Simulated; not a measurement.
# CuF2: from the start to rest

Wanted: the geometry at rest of CuF2 (a database structure at a slightly changed volume), relaxing the atoms in a fixed cell, and its electronic structure there.

All numbers below are computed with an electronic-structure code (DFT, LDA, spin-orbit coupling, plane waves, PAW).

## Step 1: The system as given

The structure is monoclinic, space group P2_1/c (No. 14). The conventional cell has a = 3.304 Å, b = 4.519 Å, c = 5.318 Å, α = 90.00°, β = 121.44°, γ = 90.00°. Cu (site symmetry -1) has 4 F at 1.90 to 1.92 Å as nearest neighbours. F (site symmetry 1) is surrounded by 2 Cu at 1.90 to 1.92 Å.

Its coordinates follow in the input file.

It starts from an earlier solution of the starting cell (checkpoint.read).

## Step 2: The relaxation

input.yaml

```yaml
crystal:
  lattice:
    - [4.56828601, 0.0, 0.0]
    - [0.0, 4.51852254, 0.0]
    - [-0.38379574, 0.0, 3.28193032]
  atoms:
    - { symbol: Cu, position: [0.0, 0.0, 0.0], spin: 1, spin_axis: [-0.50739, -0.49719, -0.70382] }
    - { symbol: Cu, position: [0.5, 0.5, 0.5], spin: 1, spin_axis: [-0.50739, -0.49719, -0.70382] }
    - { symbol: F, position: [0.3, 0.3, 0.044] }
    - { symbol: F, position: [0.2, 0.8, 0.456] }
    - { symbol: F, position: [0.7, 0.7, 0.956] }
    - { symbol: F, position: [0.8, 0.2, 0.544] }
kpoints:
  mp_grid: { grid: [4, 4, 6], shift: [0, 0, 0] }
magnetization:
  noncollinear: true
  spin_orbit: true
scf:
  occupations: { method: fermi_dirac }
  lower_state_search: "off"
hamiltonian:
  pseudopotentials: { kind: paw_fr }
  xc: lda
basis:
  ecutwfc: 420
  fft_grid_basis: typed
relax:
  max_steps: 40
  f_tol: 0.03
output:
  forces: true
  stress: true
  eigenvalues: true
  bader: true
  populations: true
  elf: true
  write_potential: true
  volumetric_format: npy
  dos:
    e_range: [-12, 8]
    de: 0.05
    projected: { site_lists: { Cu: [Cu], F: [F] } }
    method: { smearing: { sigma: 0.1, scheme: gaussian } }
  write_density: true
checkpoint:
  read: saved_state
```

Command:

```sh
> dft run input.yaml --threads 2 --pin off --max-ram 2560MiB --backend cpu --events-out ev --progress --plain --runs-dir out
```

The log of the run, shortened:

```text
Warning: output.stress: scf.convergence.dr2_threshold = 1e-7 eV (the SCF's general default) is looser than the 6e-10 eV advised for a printed stress (1e-10 eV for each atom of the cell: 6). What an SCF threshold leaves in a stress goes as its square root, and in the free energy as the [...]
Warning: RAYON_NUM_THREADS=2 ignored (pool sized by the plan → 2); use --threads N
[...]
Pseudopotentials: kind: paw_fr
Pseudopotential: Cu, paw_fr, valence charge 19, recommended cutoff 420 eV (normal), Cu.paw#standard-fr
Pseudopotential: F, paw_fr, valence charge 7, recommended cutoff 420 eV (normal), F.paw#standard-fr
Functional definition: SPW92
[...]
Crystal: 6 atoms, lattice volume = 67.745 Å³
Basis set: ecut = 420 eV, 1341 PW (Γ)
Bands: 80, of which v1, the nominal top of the filled ones, is band 66 counted from 1 (65 counted from 0)
Symmetry: 2 space group operations
Magnetic group: BNS 2.4 (UNI 4), of the structure as read, at distance tolerance 4.1e-5 Å
k-points: 52 of 96
Projection manifold: j_resolved (fully-relativistic pseudo-atomic orbitals)
[...]
Starting moments: Σ|m| = 2 μB on 2 of 6 sites; this step starts from the density that it was given
[...]
SCF iter   1: F=—  HF=-16284.539452 eV  |F-HF|=—  |Δ(HF+E_count)|=         —  Δρ=2.34e-2  dr2=2.38e-2  dr2_m=5.00e-2  ethr=3.68e-5  |M|=2.12e-1 ∫|m|=1.26e0 μB  |m|>n=7.8e-3 m-floor=0.0e0 τ_xc=4.9e-18  β_m=0.30  ⟨swp⟩=2.9  Hψ=26993  notcnv=0
[...]
spin-set hold released at iteration 10 (site moments contracting): the magnetisation degrees of freedom join the quasi-Newton model from the next iteration; the mixer history was flushed
[...]
SCF iter  22: F=—  HF=-16284.745759 eV  |F-HF|=—  |Δ(HF+E_count)|=   1.00e-7  Δρ=4.62e-5  dr2=1.21e-6  dr2_m=1.05e-7  ethr=1.00e-12  |M|=2.20e-1 ∫|m|=1.26e0 μB  |m|>n=0.0e0 m-floor=0.0e0 τ_xc=3.0e-19  β_m=0.84  ⟨swp⟩=3.0  Hψ=10359  notcnv=0  recentre
```

## Step 3: More of the same log

The log, continued, shortened:

```text
SCF iter  23: F=—  HF=-16284.745759 eV  |F-HF|=—  |Δ(HF+E_count)|=   9.48e-9  Δρ=2.43e-5  dr2=2.79e-7  dr2_m=4.31e-8  ethr=1.00e-12  |M|=2.20e-1 ∫|m|=1.26e0 μB  |m|>n=0.0e0 m-floor=0.0e0 τ_xc=3.0e-19  β_m=0.32  ⟨swp⟩=3.0  Hψ=10884  notcnv=0
[...]
relax step   1: F+E_penalty+E_count = -16284.74575885 eV  Δ(F+E_penalty+E_count) = +0.000e0 eV  max|allowed force component| = 1.539e-1 eV/Å  Δτ_max = 0.0000 Å  (27 SCF iters, accepted)
[...]
relax step   2: F+E_penalty+E_count = -16284.75106272 eV  Δ(F+E_penalty+E_count) = -5.304e-3 eV  max|allowed force component| = 1.294e-1 eV/Å  Δτ_max = 0.0074 Å  (12 SCF iters, dr2 threshold 1.48e-6 eV, accepted)
Projection manifold: j_resolved (fully-relativistic pseudo-atomic orbitals)
[...]
SCF iter  15: F=-16284.763777 eV  HF=-16284.763777 eV  |F-HF|=1.15e-8  |Δ(HF+E_count)|=   2.61e-7  Δρ=9.21e-6  dr2=1.66e-8  dr2_m=1.59e-8  ethr=5.25e-10  |M|=1.39e-1 ∫|m|=1.24e0 μB  |m|>n=0.0e0 m-floor=0.0e0 τ_xc=2.2e-19  ⟨swp⟩=6.0  Hψ=24841  notcnv=0
```

## Step 4: The log goes on

Output, continued:

```text
the starting moments' order was not kept: 1 of 2 changed their angle to site 1 by over 35° and 1, that site among them, did not, counting a site from 0.1 of the cell's largest site moment. The largest that changed, site 0 (counted from 0, in the order of the report's site_moments_nc_mub), started with 1.00e0 μB and closes with 4.8e-1 μB. The net magnetisation is 1.3e-1 μB in size, at most 0.1 of the 2 μB that the starting moments add up to as vectors.
SCF 3 converged in 15 iterations: F = -16284.763777 eV  dr2 = 1.66e-8
relax step   3: F+E_penalty+E_count = -16284.76377712 eV  Δ(F+E_penalty+E_count) = -1.271e-2 eV  max|allowed force component| = 1.704e-2 eV/Å  Δτ_max = 0.0422 Å  (15 SCF iters, dr2 threshold 1.05e-6 eV, accepted)
Projection manifold: j_resolved (fully-relativistic pseudo-atomic orbitals)
iter 1 solved again at ethr=2.51e-11 eV; its pass at ethr=3.10e-3 eV (dr2=1.66e-8 eV) is discarded
SCF iter   1: F=—  HF=-16284.763777 eV  |F-HF|=—  |Δ(HF+E_count)|=         —  Δρ=9.21e-6  dr2=1.66e-8  dr2_m=1.59e-8  ethr=2.51e-11  |M|=1.39e-1 ∫|m|=1.24e0 μB  |m|>n=0.0e0 m-floor=0.0e0 τ_xc=2.2e-19  β_m=0.30  ⟨swp⟩=1.0  Hψ=9984  notcnv=0
preconditioner: auto → none  [metal: Δε(μ)=0.047 eV  Ē_g=14.739 eV  σ=0.100 eV  W_gap=0.12  n_scr=22 (ndim 8)  ℏωp=31.9 eV  f_vac=0.164  D(μ)=1.72/eV (n_scr^D=10)]
SCF iter   2: F=—  HF=-16284.763777 eV  |F-HF|=—  |Δ(HF+E_count)|=   1.22e-8  Δρ=1.88e-5  dr2=1.99e-7  dr2_m=1.79e-8  ethr=2.51e-11  |M|=1.39e-1 ∫|m|=1.24e0 μB  |m|>n=0.0e0 m-floor=0.0e0 τ_xc=2.2e-19  β_m=0.24  ⟨swp⟩=6.2  Hψ=21664  notcnv=0  recentre
SCF iter   3: F=—  HF=-16284.763777 eV  |F-HF|=—  |Δ(HF+E_count)|=   3.06e-9  Δρ=1.61e-5  dr2=1.41e-7  dr2_m=1.60e-8  ethr=2.51e-11  |M|=1.39e-1 ∫|m|=1.24e0 μB  |m|>n=0.0e0 m-floor=0.0e0 τ_xc=2.2e-19  β_m=0.19  ⟨swp⟩=2.0  Hψ=6955  notcnv=0
SCF iter   4: F=-16284.763777 eV  HF=-16284.763777 eV  |F-HF|=1.95e-10  |Δ(HF+E_count)|=   4.12e-9  Δρ=3.45e-6  dr2=9.34e-10  dr2_m=4.49e-9  ethr=2.51e-11  |M|=1.39e-1 ∫|m|=1.24e0 μB  |m|>n=0.0e0 m-floor=0.0e0 τ_xc=2.1e-19  ⟨swp⟩=5.0  Hψ=22260  notcnv=0
the starting moments' order was not kept: 1 of 2 changed their angle to site 1 by over 35° and 1, that site among them, did not, counting a site from 0.1 of the cell's largest site moment. The largest that changed, site 0 (counted from 0, in the order of the report's site_moments_nc_mub), started with 1.00e0 μB and closes with 4.8e-1 μB. The net magnetisation is 1.3e-1 μB in size, at most 0.1 of the 2 μB that the starting moments add up to as vectors.
SCF 4 converged in 4 iterations: F = -16284.763777 eV  dr2 = 9.34e-10
relax step   4: F+E_penalty+E_count = -16284.76377714 eV  Δ(F+E_penalty+E_count) = -1.629e-8 eV  max|allowed force component| = 1.699e-2 eV/Å  Δτ_max = 0.0000 Å  (4 SCF iters, accepted)
SCF converged after 4 iterations
Magnetization: |M| = 0.1385 μB,  M = (-0.0079, +0.0050, -0.1382) μB
Absolute magnetization: 1.2428 μB (∫|m|, with the PAW one-centre terms)
  site 0: m = (-0.0111, +0.4741, -0.0322) μB, |m| = 0.4753 μB  (R = 0.78 Å)
  site 1: m = (+0.0056, -0.4704, -0.0668) μB, |m| = 0.4752 μB  (R = 0.78 Å)
  site 2: m = (-0.0005, -0.0008, -0.0094) μB, |m| = 0.0095 μB  (R = 0.78 Å)
  site 3: m = (-0.0006, +0.0015, -0.0094) μB, |m| = 0.0095 μB  (R = 0.78 Å)
  site 4: m = (-0.0005, -0.0008, -0.0094) μB, |m| = 0.0095 μB  (R = 0.78 Å)
  site 5: m = (-0.0006, +0.0015, -0.0094) μB, |m| = 0.0095 μB  (R = 0.78 Å)
Free energy (F): -16284.763777 eV
Harris-Foulkes:  -16284.763777 eV  (|F-HF|=1.95e-10)
Internal energy: -16284.698206 eV  (E = F + TS)
E sigma→0 (E₀):  -16284.730992 eV
Entropy (-TS):   -0.065571 eV (-10.928 meV/atom)
Fermi energy:    6.114984 eV
--- Per-component energies (eV) ---
  E_band       = -1193.723167
  E_kinetic    = 1409.033570
  E_local      = -12607.581863  (includes V_loc(G=0)·N_el)
  E_nonlocal   = 1094.203798
  E_hartree    = 5350.918495
  E_xc         = -484.021267
  E_vxc        = -626.913209  (∫ρ·V_xc dr)
  E_paw        = -3933.452307  (= ΣΔE_a)
  E_vpaw       = -1164.310922  (= ΣTr[D̂ρ^β])
  E_aug_tail   = 0.008204  (compensation charges beyond the density's cutoff)
  E_ewald      = -7115.164515
  E_core_change = 1.357679  (= ΣΔE_core)
  E_smearing   = -0.065571  (= −TS)
  E_closure    = 0.000000  (closes the sum)
  Σ components = -16284.763777   (vs F -16284.763777, Δ=0.00e0)
--- Forces (eV/Å), atoms counted from 1 ---
  atom   1  Cu     0.00000000     0.00000000     0.00000000
  atom   2  Cu     0.00000000     0.00000000     0.00000000
  atom   3  F      0.01559585     0.00988459    -0.00071890
  atom   4  F     -0.01698662     0.01137385    -0.00003591
  atom   5  F     -0.01559585    -0.00988459     0.00071890
  atom   6  F      0.01698662    -0.01137385     0.00003591
  max |Σ_I F_I| component: 3.39e-20 eV/Å
--- Stress (GPa, compression-positive) ---
       -3.839537      -0.001798      -0.718751
       -0.001755      -3.296923       0.001643
       -0.718748       0.001691      -4.469201
  P = ⅓ Tr σ = -3.8686 GPa (-38.686 kbar)
--- Band table (eV; the first three rows and the last of 52) ---
  k-point 0: bands = ["-105.3981", "-105.3975", "-104.7848", "-104.7841", "-64.8840", "-64.8693", "-64.6712", "-64.6519", "-62.5174", "-62.4934", "-62.2005", "-62.1740", "-61.7981", "-61.7972", "-61.6157", "-61.6117", "-17.1291", "-17.1127", "-16.2775", "-16.2600", "-16.2510", "-16.2334", "-16.1649", "-16.1468", "-1.6257", "-1.6085", "-0.5522", "-0.5120", "0.2267", "0.2414", "0.6056", "0.6233", "0.9051", "0.9216", "0.9259", "0.9369", "1.0107", "1.0258", "1.6700", "1.6840", "2.6262", "2.6480", "2.9425", "2.9610", "3.0067", "3.0246", "3.2094", "3.2236", "3.8769", "3.9165", "4.0834", "4.1375", "4.2137", "4.2446", "4.2739", "4.3283", "4.5481", "4.5833", "4.8483", "4.9169", "5.2131", "5.2372", "5.6746", "5.7325", "5.9433", "5.9954", "6.9668", "7.0040", "9.2469", "9.2562", "14.4788", "14.4845", "14.5357", "14.5408", "15.7762", "15.7910", "18.5800", "18.5847", "19.1610", "19.1659"]
  k-point 1: bands = ["-105.3980", "-105.3975", "-104.7848", "-104.7841", "-64.8841", "-64.8695", "-64.6713", "-64.6520", "-62.5175", "-62.4936", "-62.2005", "-62.1741", "-61.7982", "-61.7975", "-61.6159", "-61.6119", "-17.0453", "-17.0289", "-16.2895", "-16.2719", "-16.2463", "-16.2286", "-16.1854", "-16.1673", "-1.4501", "-1.4327", "-0.5150", "-0.4760", "0.2620", "0.2896", "0.4151", "0.4270", "0.6682", "0.6872", "1.1412", "1.1648", "1.2041", "1.2232", "1.5395", "1.5540", "2.1115", "2.1316", "2.6591", "2.6757", "2.7741", "2.7902", "3.0911", "3.1048", "4.0509", "4.0815", "4.2057", "4.2289", "4.3561", "4.3968", "4.4302", "4.4525", "4.6003", "4.6459", "4.9780", "5.0499", "5.1676", "5.1903", "5.5042", "5.5685", "5.7492", "5.8099", "6.7835", "6.8213", "9.9524", "9.9621", "15.0660", "15.0741", "15.1112", "15.1187", "15.7661", "15.7809", "18.6567", "18.6615", "18.7459", "18.7531"]
  k-point 2: bands = ["-105.3980", "-105.3975", "-104.7847", "-104.7840", "-64.8844", "-64.8697", "-64.6715", "-64.6522", "-62.5179", "-62.4940", "-62.2006", "-62.1742", "-61.7986", "-61.7980", "-61.6163", "-61.6123", "-16.8293", "-16.8125", "-16.3708", "-16.3534", "-16.2362", "-16.2197", "-16.2163", "-16.1996", "-0.9868", "-0.9687", "-0.4379", "-0.4055", "-0.0237", "0.0015", "0.3707", "0.3889", "0.7943", "0.8097", "1.0129", "1.0322", "1.1561", "1.1725", "1.4418", "1.4602", "1.5327", "1.5509", "2.1869", "2.2034", "2.5318", "2.5462", "2.7660", "2.7794", "4.2773", "4.2962", "4.3973", "4.4098", "4.5360", "4.5611", "4.6546", "4.6928", "4.7914", "4.8269", "5.0474", "5.0545", "5.1102", "5.2152", "5.2486", "5.2912", "5.4527", "5.5089", "6.3444", "6.3762", "11.6250", "11.6359", "15.1717", "15.1840", "16.1295", "16.1375", "16.2774", "16.2842", "18.1398", "18.1479", "18.3523", "18.3599"]
  k-point 51: bands = ["-105.3980", "-105.3974", "-104.7847", "-104.7840", "-64.8845", "-64.8699", "-64.6716", "-64.6523", "-62.5181", "-62.4942", "-62.2007", "-62.1743", "-61.7987", "-61.7983", "-61.6165", "-61.6125", "-16.5073", "-16.5072", "-16.4900", "-16.4900", "-16.2820", "-16.2819", "-16.2639", "-16.2638", "-1.0237", "-1.0234", "-0.9584", "-0.9581", "0.0138", "0.0141", "0.0353", "0.0356", "0.1762", "0.1769", "0.4375", "0.4382", "1.5523", "1.5525", "1.5885", "1.5886", "2.2810", "2.2814", "2.3369", "2.3373", "3.0588", "3.0589", "3.0794", "3.0796", "4.3137", "4.3139", "4.3853", "4.3858", "4.5464", "4.5483", "4.6489", "4.6500", "4.7552", "4.7585", "4.8827", "4.8844", "5.0617", "5.0625", "5.4078", "5.4078", "5.5621", "5.5624", "6.3753", "6.3756", "14.1316", "14.1329", "14.1873", "14.1885", "16.1077", "16.1083", "16.1409", "16.1414", "16.7188", "16.7191", "16.7266", "16.7270"]
--- Relaxed structure (4 steps of the walk, 4 accepted, 0 SCFs on fresh bases) ---
  F+E_penalty+E_count = -16284.76377714 eV   max|allowed force component| = 1.699e-2 eV/Å
  atoms:
    - { symbol: Cu, position: [0.0, 1.5996411258881747e-20, 0.0] }
    - { symbol: Cu, position: [0.5, 0.5, 0.5] }
    - { symbol: F, position: [0.294367040763468, 0.29426888386784406, 0.05327613284581983] }
    - { symbol: F, position: [0.20565100824184343, 0.7942432696628389, 0.4467536243044823] }
    - { symbol: F, position: [0.7056329592365319, 0.7057311161321559, 0.9467238671541802] }
    - { symbol: F, position: [0.7943489917581568, 0.20575673033716121, 0.5532463756955178] }
--- Löwdin populations: 6 sites ---
  site symbol       q [e]
     0     Cu     17.7342
     1     Cu     17.7341
     2      F      7.5659
     3      F      7.5659
     4      F      7.5659
     5      F      7.5659
  spilling = 0.004063 (of n_electrons = 66.000000)
--- Bader charges: 6 sites ---
  site symbol  charge [e]  shift [e]  m_x [muB]  m_y [muB]  m_z [muB]
     0     Cu      1.2956     0.0064    -0.0113     0.4751    -0.0327
     1     Cu      1.2957     0.0064     0.0055    -0.4714    -0.0674
     2      F     -0.6478     0.0032    -0.0005    -0.0002    -0.0095
     3      F     -0.6478     0.0032    -0.0006     0.0008    -0.0095
     4      F     -0.6478     0.0032    -0.0005    -0.0002    -0.0095
     5      F     -0.6478     0.0032    -0.0006     0.0008    -0.0095
  estimated error of the sums over rays = 2.0e-4 e
```

Wall time 8.7 min (2 threads of Arm Neoverse V2, shared host); peak memory 0.86 GiB.

Step by step:

```
step  energy from step 1 (eV/cell)  largest force component (eV/Å)
   1                        0.0000                          0.1539
   2                       -0.0053                          0.1294
   3                       -0.0180                          0.0170
   4                       -0.0180                          0.0170
```

Step 1 is the start. Step 4 solves the same geometry again.

The largest move, 0.05 Å, is shared by several atoms, F4 among them.

## Step 5: Total and projected density of states

Counts of states in windows (eV from the Fermi level; Gaussian smearing of 0.1 eV), total and projected:

```
from    to  total   Cu d   F p
-8.0  -7.0   1.42   0.16  1.09
-7.0  -6.0   4.02   0.75  3.06
-6.0  -5.0   6.40   1.10  5.16
-5.0  -4.0   6.17   0.94  5.11
-4.0  -3.0   5.72   0.61  5.06
-3.0  -2.0   0.70   0.41  0.29
-2.0  -1.0  12.17  10.46  1.52
-1.0   0.0   5.41   3.99  1.27
 0.0   1.0   2.00   1.30  0.65
 1.0   2.0   0.00   0.00  0.00
 2.0   3.0   0.00   0.00  0.00
 3.0   4.0   0.11   0.00  0.01
 4.0   5.0   0.33   0.01  0.03
```

## Step 6: Charges and moments

Gathered by element (positive charge: electrons given up): Löwdin charges also hold the electrons that the projection spills.

```
element  atoms  Bader charge (e)  Bader volume (Å³)  Löwdin charge (e)  Bader moment, size (μB)
     Cu      2             +1.30                9.4              +1.27                     0.48
      F      4             -0.65               12.2              -0.57                     0.01
```

Löwdin charges rest on a small set of atomic orbitals that misses 0.4 % of the electrons, so they need not add up to the cell's charge and can differ from Bader's even in sign.

The main site moments: Cu1 along (-0.02, 1.00, -0.07), Cu2 along (0.01, -0.99, -0.14).

## Step 7: Real-space fields

Maps in the plane spanned by a and b at height 0.000 along c (axes of the input's cell), one cell: a runs left to right (14 points from zero), b bottom to top (14 points), 90° apart. Near the nuclei they are pseudo-fields. The spin map shows the y component.

Valence density. Ten steps from '0' (0.03 e/Å³) to '9' (70.20 e/Å³), finer at the low end (step k begins (100^(k/10) - 1)/99 of the way up):
```
76200000000025
32100000012112
00000000134310
00000000256420
00000000145410
00000000022100
00000000000000
00012200000000
00145410000000
00246520000000
00134310000000
32112100000012
75200000000026
97300000000037
```

Spin density. Values in e/Å³, 14 rows by 14 columns:
```
 0.81  0.23  0.00  0.00  0.00  0.00  0.00  0.00  0.00  0.00  0.00  0.00  0.14  0.66
 0.03  0.01  0.00  0.00  0.00  0.00  0.00  0.00  0.00  0.00  0.00 -0.01  0.03  0.13
 0.00  0.00  0.00  0.00  0.00  0.00  0.00  0.00  0.00  0.00  0.02  0.02 -0.01  0.00
 0.00  0.00  0.00  0.00  0.00  0.00  0.00  0.00  0.01  0.03 -0.07  0.05  0.00  0.00
 0.00  0.00  0.00  0.00  0.00  0.00  0.00  0.00  0.01  0.06  0.03  0.00  0.00  0.00
 0.00  0.00  0.00  0.00  0.00  0.00  0.00  0.00  0.01  0.01  0.01  0.00  0.00  0.00
 0.00  0.00  0.00  0.00  0.00  0.00  0.00  0.00  0.00  0.00  0.00  0.00  0.00  0.00
 0.00  0.00  0.00  0.00  0.01  0.01  0.01  0.00  0.00  0.00  0.00  0.00  0.00  0.00
 0.00  0.00  0.00  0.00  0.03  0.06  0.01  0.00  0.00  0.00  0.00  0.00  0.00  0.00
 0.00  0.00  0.00  0.05 -0.07  0.03  0.01  0.00  0.00  0.00  0.00  0.00  0.00  0.00
 0.00  0.00 -0.01  0.02  0.02  0.00  0.00  0.00  0.00  0.00  0.00  0.00  0.00  0.00
 0.03  0.13  0.03 -0.01  0.00  0.00  0.00  0.00  0.00  0.00  0.00  0.00  0.00  0.01
 0.81  0.66  0.14  0.00  0.00  0.00  0.00  0.00  0.00  0.00  0.00  0.00  0.00  0.23
 2.23  0.73  0.02  0.00  0.00  0.00  0.00  0.00  0.00  0.00  0.00  0.00  0.02  0.73
```

Atoms within 0.2 Å of the plane, in fractions of a and b: Cu at (0.00, 0.00), F at (0.29, 0.29), F at (0.71, 0.71).

At the density minimum on some short contacts:

```
contact  length (Å)  minimum at (fraction)  density (e/Å³)
 Cu2–F4       1.885   deep in a PAW sphere               –
```

## Step 8: Summary of results

| quantity | value |
| --- | --- |
| moves | 2 |
| energy gained | 3.0 meV/atom |
| largest move | 0.05 Å (F) |
| space group (0.01 Å), before / after | P2_1/c / P2_1/c |
| pressure left in the fixed cell | -3.9 GPa |
| character | metal |
| density of states, mean within 0.25 eV of the Fermi level | 1.8 per eV per cell |
| Bader charges | Cu +1.30, F -0.65 e |
| net moment | 0.14 μB per cell |
| largest moment | 0.48 μB on Cu (Bader basin) |

What this shows: In the fixed cell the largest move of an atom is 0.05 Å; the energy fell by 3.0 meV per atom. The fixed cell still holds a mean pressure of -3.9 GPa, so it would shrink if let free. The cell is metallic; within 0.25 eV of the Fermi level the density of states averages 1.8 per eV per cell, mostly Cu d (67 %) and F p (30 %), but it varies sharply: 0.82 at the Fermi level itself, on this mesh. By Bader's partition Cu gives up most (+1.30 e) and F takes most (-0.65 e). The largest spin moment is 0.48 μB on Cu, and the net moment 0.14 μB per cell.

Limits of this run: a 3d oxide or halide that comes out metallic without a U or exact exchange, which may be an insulator in nature; one start, so the state may not be the lowest; the k mesh is coarse for a cell without a gap; the SCF threshold is loose for a stress.
